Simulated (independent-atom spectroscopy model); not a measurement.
# InSb₂S₄Cl: photoelectron survey

Material: InSb₂S₄Cl, density 4.456 g/cm³ (from a cell in the Crystallography Open Database). Peak areas are calculated for a homogeneous solid (computed cross sections, dipole angular factors, TPP-2M paths, tabulated binding energies of the elements, no chemical shifts). The TPP-2M gap parameter is set to 0, which shortens the paths if the solid is an insulator. At this photon energy non-dipole terms are ignored and TPP-2M is extrapolated. Listed are full shells bound by more than 14 eV, with kinetic energy above 150 eV and area above 1 % of the strongest (a doublet is listed only if both partners pass the cuts on binding and kinetic energy, and then whole if its stronger partner passes 1 %); Auger lines and the 2s levels of N, O and F are left out, and shallow levels are bands in real solids.

Conditions: photon energy 5414.7 eV, 90° between source and analyser.

```tsv
binding energy (eV)	assignment	relative intensity
32.1	Sb 4d5/2	2.3
33.3	Sb 4d3/2	1.7
73.5	In 4p	5.2
95.6	Sb 4p	12.7
122.9	In 4s	2.6
153.2	Sb 4s	5.9
162.5	S 2p3/2	1.7
163.6	S 2p1/2	0.86
230.9	S 2s	9.8
270.0	Cl 2s	3.1
443.9	In 3d5/2	6.0
451.4	In 3d3/2	4.3
528.2	Sb 3d5/2	15.5
537.5	Sb 3d3/2	11.2
665.3	In 3p3/2	17.6
703.2	In 3p1/2	9.6
766.4	Sb 3p3/2	40.6
812.7	Sb 3p1/2	22.1
827.2	In 3s	11.2
940.0	Sb 3s	24.4
2472.0	S 1s	97.0
2822.0	Cl 1s	27.0
3730.0	In 2p3/2	53.3
3938.0	In 2p1/2	26.5
4132.0	Sb 2p3/2	100.0
4238.0	In 2s	17.3
4380.0	Sb 2p1/2	46.7
4698.0	Sb 2s	25.4
```
